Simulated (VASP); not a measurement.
Here is a VASP 6.6.1 calculation.

INCAR

```
PREC = Accurate ; ENCUT = 520
EDIFF = 1E-7 ; ISMEAR = 0
SIGMA = 0.1 ; LREAL = False
LASPH = True ; NELM = 100
ALGO = Normal ; ISIF = 2
LWAVE = False ; LCHARG = False
GGA = PE ; IVDW = 12
NBANDS = 16
```

File KPOINTS:

```
regular mesh
0
Gamma
  6 6 6
```

The input POSCAR:

```
AgBr
1.0
    3.6040670000      0.0000000000      0.0000000000
    0.0000000000      3.6040670000      0.0000000000
    0.0000000000      0.0000000000      3.6040670000
Ag Br
1 1
Direct
    0.0000000000      0.0000000000      0.0000000000
    0.5000000000      0.5000000000      0.5000000000
```

Potentials or basis: VASP PAW PBE potentials, release 64 (Ag, Br).

The run is started by

```bash
$ cat potpaw_PBE.64/Ag/POTCAR potpaw_PBE.64/Br/POTCAR > POTCAR
$ mpirun -np 1 vasp_std > vasp.out
```

Question: What does it give for the pressure?

Answer: -2.7 GPa.

Question: Predict the dispersion energy per atom.

Answer: -0.368 eV.

Question: Predict the band gap on the k mesh.

Answer: None (metal or under the smearing width).

Caveat: pairwise dispersion overbinds metals, which lowers pressure and volume.

The PBE+D3(BJ) single point behind this (2 atoms in its input) took 6.6 s of wall time on one MPI rank of Intel Xeon 6975P-C (Granite Rapids). The host was shared, so the time is rough.
